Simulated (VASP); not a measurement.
Runs of VASP 6.6.1 on LaMnSbO. Symmetry: P4/nmm, No. 129, tetragonal system. Conventional cell: a = 4.320 Å, b = 4.320 Å, c = 9.729 Å, α = 90.00°, β = 90.00°, γ = 90.00°. La (site symmetry 4mm) has 4 O at 2.43 Å as nearest neighbours. Around Mn (site symmetry -4m2) lie 4 Sb at 2.84 Å and 4 Mn at 3.05 Å. Sb (site symmetry 4mm) has 4 Mn at 2.84 Å as nearest neighbours. O (site symmetry -4m2) is surrounded by 4 La at 2.43 Å. The cell is a database's computed one.

```tsv
level	spin	U	gap on the mesh (eV)	pressure (GPa)	moment (μB)	largest force (eV/Å)
PBEsol+U	collinear, ferromagnetic start	Mn d U = 3.9 eV	0.72	-3.9	(c)	0.29
PBEsol	collinear, ferromagnetic start	-	none	-6.8	8.43	(d)
PBEsol+U	collinear, ferromagnetic start	Mn d U = 2 eV	none	(a)	(b)	0.38
PBEsol+U	collinear, ferromagnetic start	Mn d U = 6 eV	none	-2.2	9.77	0.26
PBEsol	off	-	none	-14.0	-	2.58
```

Alike in all rows: task electric field gradients; potentials or basis VASP PAW PBE potentials, release 64 (La, Mn_pv, Sb, O); cell as given; k mesh 8 × 8 × 4; cutoff (eV) 520; smearing fermi-dirac 0.05 eV.

**Question.** Fill in the values left out.

**Answer.** (a) -4.4; (b) 9.37; (c) 0.00; (d) 0.98.

Caveats: the PAW data sets were made with another functional, which shifts forces and pressure a little; semilocal functionals often make such compounds metallic where correlation or magnetic order opens a gap, which also shifts bond lengths (some runs); spin-orbit coupling is left out, which moves the levels of the heavy elements (some runs).

A k mesh can miss the band edges, and the runs leave out spin-orbit coupling on La, Sb.

A gap of «none» marks a metal or a gap under the smearing width.

Timing: 5 timed runs behind this (inputs of 8 atoms) took 9.6 to 16 min of wall time each (median 14 min), on one MPI rank of Intel Xeon 6975P-C (Granite Rapids). Launch command: `mpirun -np 1 vasp_std > vasp.out`. The hosts were shared with other jobs.
